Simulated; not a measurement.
# Ga2AsP (R3m): further runs

One crystal, Ga2AsP, is run at these levels: r2SCAN, PBE; tasks: single point, equation of state, Born charges and dielectric tensor.

Program: an electronic-structure code. These are calculated values, not measurements. Logs are shortened: lines on timing, memory, paths and dates and some standing lists are left out, and cuts for length are marked.

## (1) Starting point

It takes space group R3m (No. 160, trigonal). Conventional cell: a = 3.930 Å, b = 3.930 Å, c = 19.252 Å, α = 90.00°, β = 90.00°, γ = 120.00°. As (site symmetry 3m) has 4 Ga at 2.42 to 2.45 Å as nearest neighbours. Ga (site symmetry 3m) is surrounded by 1 P at 2.36 Å and 3 As at 2.42 Å. Ga (site symmetry 3m) has 3 P at 2.39 Å and 1 As at 2.45 Å as nearest neighbours. P (site symmetry 3m) is surrounded by 4 Ga at 2.36 to 2.39 Å.

The cell comes from a database or a generator and needn't be the stable form of this composition.

## (2) Single point, r2SCAN, 20.17 Å³/atom (volume scaled by 0.94)

input.yaml

```yaml
crystal:
  lattice:
    - [1.9249939076, 1.1113957507, 6.286263525]
    - [-1.9249939076, 1.1113957507, 6.286263525]
    - [0.0, -2.2227915014, 6.286263525]
  atoms:
    - { symbol: As, position: [0.87506653, 0.87506653, 0.87506653] }
    - { symbol: Ga, position: [0.49750896, 0.49750896, 0.49750896] }
    - { symbol: Ga, position: [0.0024443, 0.0024443, 0.0024443] }
    - { symbol: P, position: [0.37498022, 0.37498022, 0.37498022] }
hamiltonian:
  xc: r2scan
  pseudopotentials: { kind: paw }
kpoints:
  mp_grid: { grid: [8, 8, 8] }
scf:
  occupations: { method: fermi_dirac, width: 0.05 }
output:
  forces: true
  stress: true
  eigenvalues: true
```

Potentials or basis: built-in PAW.

The run is started by

```sh
$ dft run input.yaml --threads 2 --pin off --max-ram 5632MiB --backend cpu --events-out ev --progress --plain --runs-dir out
```

Standard output:

```text
Warning: RAYON_NUM_THREADS=2 ignored (pool sized by the plan → 2); use --threads N
basis.fft_grid_basis auto: the FFT boxes are laid along the combinations [[1, 0, -1], [0, 1, -1], [0, 0, 1]] of the cell's own vectors, 3.850, 3.850 and 6.668 Å long. The dense box has 30×30×50 points. Along the cell's own vectors, as sized, it would have 50×50×50, 2.78 times as many. Of the 6 symmetry operations that the crystal satisfies within crystal.symmetry.tolerance (time reversal apart; of a slab, those that keep its plane) the dense box along the cell's own vectors carries 6, and the one as laid loses 4 of those. basis.fft_grid_basis: typed keeps the cell's own vectors: state it where this run's energies or levels are differenced outside the engine with another run's, or held beside a run that keeps those vectors.
Engine: dft, aarch64-unknown-linux-gnu
Pseudopotentials: kind: paw
Pseudopotential: As, paw, valence charge 15, recommended cutoff 500 eV (meta_gga), As.paw
Pseudopotential: Ga, paw, valence charge 13, recommended cutoff 500 eV (meta_gga), Ga.paw
Pseudopotential: P, paw, valence charge 5, recommended cutoff 500 eV (meta_gga), P.paw
Functional definition: r2SCAN
  parameter k0 = 0.174
  parameter k1 = 0.065
  parameter a1 = 4.9479
  exchange = r2scan_x(k0 = k0, k1 = k1, a1 = a1)
  correlation = r2scan_c
Crystal: 4 atoms, lattice volume = 80.694 Å³
Basis set: ecut = 500 eV, 1973 PW (Γ), FFT grids on a1−a3, a2−a3, a3, exchange–correlation on 120×120×200 points (64 copies of the dense FFT grid, shifted against one another)
Bands: 28, of which v1, the nominal top of the filled ones, is band 23 counted from 1 (22 counted from 0)
Symmetry: 6 space group operations
Space group: R3m (ITA 160), of the structure as read, at distance tolerance 4.3e-5 Å
k-points: 65 of 512 (time reversal used)
Non-local potential: As, projectors of the file, l = 0: 2, l = 1: 2, l = 2: 3, l = 3: 1
Non-local potential: Ga, projectors of the file, l = 0: 2, l = 1: 2, l = 2: 3, l = 3: 1
Non-local potential: P, projectors of the file, l = 0: 2, l = 1: 2, l = 2: 2
PAW form: soft (Blöchl's): semilocal exchange-correlation on the pseudo side does not see the compensation charge
PAW frozen core: As, regenerated for the run's functional (the file was generated under x = pbe(κ = 0.804, μ = 0.2195149727645171), c = pbe(β = 0.06672455060314922))
PAW frozen core: Ga, regenerated for the run's functional (the file was generated under x = pbe(κ = 0.804, μ = 0.2195149727645171), c = pbe(β = 0.06672455060314922))
PAW frozen core: P, regenerated for the run's functional (the file was generated under x = pbe(κ = 0.804, μ = 0.2195149727645171), c = pbe(β = 0.06672455060314922))
PAW one-centre angular grid: As, 590 points (default); XC on 160 Gauss nodes
PAW one-centre angular grid: Ga, 590 points (default); XC on 160 Gauss nodes
PAW one-centre angular grid: P, 302 points (default); XC on 160 Gauss nodes
Initial density: superposition of atomic densities (neutral atoms: chi_scale 0, normalization atom), corrected by the library's trained network
Initial wavefunctions: pseudopotential atomic-orbital guess
Functional: x = r2scan, c = r2scan; τ floored in thin density (d = 2e-4 eV/Å³)
SCF iter   1: F=—  HF=-13206.091846 eV  |F-HF|=—  |Δ(HF+E_count)|=         —  Δρ=8.54e-3  dr2=3.69e-2  dr2_τ=1.46e-2  ethr=1.77e-3  ⟨swp⟩=6.5  Hψ=8294  notcnv=0
preconditioner: auto → Resta (q_TF=auto, 2.484 Å⁻¹)  ε∞=3.6  [insulator: Δε(μ)=1.585 eV  Ē_g=15.342 eV  σ=0.050 eV  W_gap=1.00  n_scr=22 (ndim 8)  ℏωp=24.8 eV  f_vac=0.031  D(μ)=0.00/eV (n_scr^D=0)  ε∞_Penn≈3.6]
SCF iter   2: F=—  HF=-13206.114964 eV  |F-HF|=—  |Δ(HF+E_count)|=   2.31e-2  Δρ=1.95e-3  dr2=2.47e-3  dr2_τ=1.65e-4  ethr=8.03e-5  ⟨swp⟩=3.0  Hψ=4277  notcnv=0  defer=46
SCF iter   3: F=—  HF=-13206.114037 eV  |F-HF|=—  |Δ(HF+E_count)|=   9.27e-4  Δρ=1.83e-3  dr2=1.28e-3  dr2_τ=1.95e-5  ethr=5.36e-6  ⟨swp⟩=2.0  Hψ=2948  notcnv=0  defer=46
SCF iter   4: F=—  HF=-13206.114192 eV  |F-HF|=—  |Δ(HF+E_count)|=   1.55e-4  Δρ=3.69e-4  dr2=8.27e-5  dr2_τ=1.74e-6  ethr=2.77e-6  ⟨swp⟩=2.6  Hψ=2856  notcnv=0  defer=46
SCF iter   5: F=—  HF=-13206.114195 eV  |F-HF|=—  |Δ(HF+E_count)|=   2.42e-6  Δρ=9.11e-5  dr2=6.29e-6  dr2_τ=2.33e-7  ethr=1.80e-7  ⟨swp⟩=2.0  Hψ=3276  notcnv=0  defer=46
SCF iter   6: F=—  HF=-13206.114197 eV  |F-HF|=—  |Δ(HF+E_count)|=   2.21e-6  Δρ=3.87e-5  dr2=1.41e-6  dr2_τ=4.17e-8  ethr=1.37e-8  ⟨swp⟩=2.1  Hψ=3290  notcnv=0  defer=46
SCF iter   7: F=-13206.114198 eV  HF=-13206.114198 eV  |F-HF|=1.13e-8  |Δ(HF+E_count)|=   9.35e-7  Δρ=6.60e-6  dr2=5.27e-8  dr2_τ=1.14e-9  ethr=2.17e-10  ⟨swp⟩=8.2  Hψ=9396  notcnv=0
SCF 1 converged in 7 iterations: F = -13206.114198 eV  dr2 = 5.27e-8
SCF converged after 7 iterations
Free energy (F): -13206.114198 eV
Harris-Foulkes:  -13206.114198 eV  (|F-HF|=1.13e-8)
Internal energy: -13206.114198 eV  (E = F + TS)
E sigma→0 (E₀):  -13206.114198 eV
Fermi energy:    9.124007 eV
--- Per-component energies (eV) ---
  E_band       = -369.581437
  E_kinetic    = 407.778434
  E_local      = -6265.859713  (includes V_loc(G=0)·N_el)
  E_nonlocal   = 217.239900
  E_hartree    = 3082.988115
  E_xc         = -259.641954
  E_vxc        = -271.596780  (∫ρ·V_xc dr)
  E_paw        = -6430.855693  (= ΣΔE_a)
  E_vpaw       = -636.752709  (= ΣTr[D̂ρ^β])
  E_aug_tail   = -0.000101  (compensation charges beyond the density's cutoff)
  E_vtau       = 13.622731  (kinetic-family band-sum trace: ∫τ·v_τ [+ j·A + Jᵃ·Aᵃ] dr)
  E_ewald      = -3954.908796
  E_core_change = -2.854390  (= ΣΔE_core)
  E_smearing   = -0.000000  (= −TS)
  E_closure    = 0.000000  (closes the sum)
  Σ components = -13206.114198   (vs F -13206.114198, Δ=0.00e0)
--- Forces (eV/Å), atoms counted from 1 ---
  atom   1  As    -0.00000000    -0.00000000     0.06859432
  atom   2  Ga    -0.00000000    -0.00000000    -0.00295956
  atom   3  Ga    -0.00000000     0.00000000     0.00354510
  atom   4  P      0.00000000     0.00000000    -0.06918355
  max |Σ_I F_I| component: 3.70e-6 eV/Å
--- Stress (GPa, compression-positive) ---
        5.661772       0.000000       0.000000
        0.000000       5.661772       0.000000
        0.000000       0.000000       5.752245
  P = ⅓ Tr σ = 5.6919 GPa (56.919 kbar)
--- Band table (eV; the first three rows and the last of 65) ---
  k-point 0: bands = ["-27.3952", "-27.3923", "-27.3923", "-27.3770", "-27.3770", "-7.1149", "-7.0228", "-7.0228", "-6.9375", "-6.9265", "-6.9265", "-6.8694", "-6.8694", "-6.7736", "-6.7736", "-5.3296", "-3.1032", "1.0657", "6.9017", "6.9017", "8.2426", "8.3483", "8.3483", "10.0917", "10.4727", "12.3007", "12.3007", "12.4159"]
  k-point 1: bands = ["-27.3950", "-27.3924", "-27.3921", "-27.3771", "-27.3768", "-7.1157", "-7.0331", "-7.0165", "-6.9366", "-6.9296", "-6.9241", "-6.8751", "-6.8647", "-6.7774", "-6.7735", "-5.1253", "-2.9715", "1.2002", "5.7316", "6.6658", "6.8402", "7.8849", "7.9016", "11.0095", "11.3933", "12.1816", "12.9302", "12.9488"]
  k-point 2: bands = ["-27.3946", "-27.3925", "-27.3917", "-27.3772", "-27.3763", "-7.1229", "-7.0542", "-7.0021", "-6.9426", "-6.9337", "-6.9180", "-6.8749", "-6.8534", "-6.7859", "-6.7721", "-4.5475", "-2.6324", "1.4529", "4.1569", "4.7512", "6.2049", "7.0136", "7.0698", "11.0468", "11.5864", "12.5100", "14.1815", "14.2000"]
  k-point 64: bands = ["-27.3952", "-27.3923", "-27.3923", "-27.3770", "-27.3770", "-7.1004", "-7.0204", "-7.0204", "-6.9679", "-6.9209", "-6.9209", "-6.8767", "-6.8767", "-6.7747", "-6.7747", "-4.6090", "-4.3509", "3.8852", "4.1853", "7.1788", "7.1788", "7.8239", "7.8239", "10.4022", "10.9309", "13.0321", "13.0321", "13.5924"]
```

Run time: 18 s. Hardware: 2 threads of Arm Neoverse V1, shared host; peak memory 0.57 GiB.

What came out:

```
Free energy            : -13206.1142 eV
Pressure               : 5.7 GPa
Largest force          : 0.069 eV/Å
Band gap on the k mesh : 1.60 eV, indirect (least direct gap 1.74 eV)
```

Caveat: the PAW data sets come from PBE, with cores solved anew for the run's functional, which leaves a small shift of forces and pressure.

## (3) Single point, r2SCAN, 20.60 Å³/atom (volume scaled by 0.96)

Changes to input.yaml since step 2:

```diff
@@ -2,5 +2,5 @@
   lattice:
-    - [1.9249939076, 1.1113957507, 6.286263525]
-    - [-1.9249939076, 1.1113957507, 6.286263525]
-    - [0.0, -2.2227915014, 6.286263525]
+    - [1.9385506494, 1.1192227392, 6.3305344451]
+    - [-1.9385506494, 1.1192227392, 6.3305344451]
+    - [0.0, -2.2384454784, 6.3305344451]
   atoms:
```

Potentials or basis: built-in PAW.

The run is started by

```sh
$ dft run input.yaml --threads 2 --pin off --max-ram 5632MiB --backend cpu --events-out ev --progress --plain --runs-dir out
```

Run time: 21 s. Hardware: 2 threads of Arm Neoverse V1, shared host; peak memory 0.57 GiB.

It converged, with:

```yaml
Free_energy: -13206.1637 eV
Pressure: 3.6 GPa
Largest_force: 0.050 eV/Å
Band_gap_on_the_k_mesh: 1.63 eV, indirect (least direct gap 1.66 eV)
```

Caveat: the PAW data sets come from PBE, with cores solved anew for the run's functional, which leaves a small shift of forces and pressure.

## (4) Single point, r2SCAN, 21.03 Å³/atom (volume scaled by 0.98)

Changes to input.yaml since step 3:

```diff
@@ -2,5 +2,5 @@
   lattice:
-    - [1.9385506494, 1.1192227392, 6.3305344451]
-    - [-1.9385506494, 1.1192227392, 6.3305344451]
-    - [0.0, -2.2384454784, 6.3305344451]
+    - [1.9519203867, 1.1269417607, 6.374194683]
+    - [-1.9519203867, 1.1269417607, 6.374194683]
+    - [0.0, -2.2538835213, 6.374194683]
   atoms:
@@ -21 +21,5 @@
   eigenvalues: true
+  write_density: true
+  write_potential: true
+  elf: true
+  volumetric_format: npy
```

The run is started by

```sh
$ dft run input.yaml --threads 2 --pin off --max-ram 5632MiB --backend cpu --events-out ev --progress --plain --runs-dir out
```

It took 30 s on 2 threads of Arm Neoverse V1, shared host; peak memory 0.58 GiB.

Results (log left out):

```yaml
Free_energy: -13206.1919 eV
Pressure: 1.7 GPa
Largest_force: 0.033 eV/Å
Band_gap_on_the_k_mesh: 1.57 eV, direct
```

Caveat: the PAW data sets come from PBE, with cores solved anew for the run's functional, which leaves a small shift of forces and pressure.

## (5) Single point, r2SCAN, 21.46 Å³/atom

Changes to input.yaml since step 4:

```diff
@@ -2,5 +2,5 @@
   lattice:
-    - [1.9519203867, 1.1269417607, 6.374194683]
-    - [-1.9519203867, 1.1269417607, 6.374194683]
-    - [0.0, -2.2538835213, 6.374194683]
+    - [1.965109438, 1.134556463, 6.4172648725]
+    - [-1.965109438, 1.134556463, 6.4172648725]
+    - [0.0, -2.269112926, 6.4172648725]
   atoms:
@@ -21,5 +21 @@
   eigenvalues: true
-  write_density: true
-  write_potential: true
-  elf: true
-  volumetric_format: npy
```

The run is started by

```sh
$ dft run input.yaml --threads 2 --pin off --max-ram 5632MiB --backend cpu --events-out ev --progress --plain --runs-dir out
```

It took 22 s on 2 threads of Arm Neoverse V1, shared host; peak memory 0.57 GiB.

It converged, with:

* Free energy: -13206.2010 eV
* Pressure: 0.0 GPa
* Largest force: 0.016 eV/Å
* Band gap on the k mesh: 1.46 eV, direct

Caveat: the PAW data sets come from PBE, with cores solved anew for the run's functional, which leaves a small shift of forces and pressure.

## (6) Single point, r2SCAN, 21.89 Å³/atom (volume scaled by 1.02)

Changes to input.yaml since step 5:

```diff
@@ -2,5 +2,5 @@
   lattice:
-    - [1.965109438, 1.134556463, 6.4172648725]
-    - [-1.965109438, 1.134556463, 6.4172648725]
-    - [0.0, -2.269112926, 6.4172648725]
+    - [1.9781237871, 1.1420703009, 6.4597645539]
+    - [-1.9781237871, 1.1420703009, 6.4597645539]
+    - [0.0, -2.2841406019, 6.4597645539]
   atoms:
```

Potentials or basis: built-in PAW.

The run is started by

```sh
$ dft run input.yaml --threads 2 --pin off --max-ram 5632MiB --backend cpu --events-out ev --progress --plain --runs-dir out
```

Wall time 31 s (2 threads of Arm Neoverse V1, shared host); peak memory 0.57 GiB.

Results (log left out):

- Free energy: -13206.1929 eV
- Pressure: -1.5 GPa
- Largest force: 0.017 eV/Å
- Band gap on the k mesh: 1.33 eV, direct

Caveat: the PAW data sets come from PBE, with cores solved anew for the run's functional, which leaves a small shift of forces and pressure.

## (7) Single point, r2SCAN, 22.32 Å³/atom (volume scaled by 1.04)

Changes to input.yaml since step 6:

```diff
@@ -2,5 +2,5 @@
   lattice:
-    - [1.9781237871, 1.1420703009, 6.4597645539]
-    - [-1.9781237871, 1.1420703009, 6.4597645539]
-    - [0.0, -2.2841406019, 6.4597645539]
+    - [1.9909691066, 1.1494865497, 6.5017122524]
+    - [-1.9909691066, 1.1494865497, 6.5017122524]
+    - [0.0, -2.2989730993, 6.5017122524]
   atoms:
@@ -21 +21,5 @@
   eigenvalues: true
+  write_density: true
+  write_potential: true
+  elf: true
+  volumetric_format: npy
```

The run is started by

```sh
$ dft run input.yaml --threads 2 --pin off --max-ram 5632MiB --backend cpu --events-out ev --progress --plain --runs-dir out
```

It took 37 s on 2 threads of Arm Neoverse V1, shared host; peak memory 0.6 GiB.

It converged, with:

```yaml
Free_energy: -13206.1695 eV
Pressure: -2.8 GPa
Largest_force: 0.020 eV/Å
Band_gap_on_the_k_mesh: 1.19 eV, direct
```

Caveat: the PAW data sets come from PBE, with cores solved anew for the run's functional, which leaves a small shift of forces and pressure.

## (8) Single point, r2SCAN, 22.75 Å³/atom (volume scaled by 1.06)

Changes to input.yaml since step 7:

```diff
@@ -2,5 +2,5 @@
   lattice:
-    - [1.9909691066, 1.1494865497, 6.5017122524]
-    - [-1.9909691066, 1.1494865497, 6.5017122524]
-    - [0.0, -2.2989730993, 6.5017122524]
+    - [2.0036507804, 1.1568083174, 6.5431255489]
+    - [-2.0036507804, 1.1568083174, 6.5431255489]
+    - [0.0, -2.3136166349, 6.5431255489]
   atoms:
@@ -21,5 +21 @@
   eigenvalues: true
-  write_density: true
-  write_potential: true
-  elf: true
-  volumetric_format: npy
```

The run is started by

```sh
$ dft run input.yaml --threads 2 --pin off --max-ram 5632MiB --backend cpu --events-out ev --progress --plain --runs-dir out
```

Wall time 26 s (2 threads of Arm Neoverse V1, shared host); peak memory 0.59 GiB.

It converged, with:

- Free energy: -13206.1324 eV
- Pressure: -4.1 GPa
- Largest force: 0.027 eV/Å
- Band gap on the k mesh: 1.04 eV, direct

Caveat: the PAW data sets come from PBE, with cores solved anew for the run's functional, which leaves a small shift of forces and pressure.

## (9) Equation of state, r2SCAN

Potentials or basis: built-in PAW.

No new run: the results of the series are fitted here.

What came out:

```yaml
Equilibrium_volume: 21.47 Å³/atom
Bulk_modulus_at_fixed_shape_and_positions: 80 GPa
Pressure_derivative_of_the_bulk_modulus: 4.5
```

Energy against volume, from the lowest point:
```
volume (Å³/atom)  energy (meV/atom)
          20.174              21.70
          20.603               9.31
          21.032               2.27
          21.461               0.00
          21.890               2.02
          22.320               7.87
          22.749              17.15
```

Caveat: the cell was scaled at fixed shape and fractional positions, which overstates the stiffness of a crystal with free parameters, most of all of layers and chains; the PAW data sets were made with another functional, which shifts forces and pressure a little.

(Part 1 of 2 ends here.)
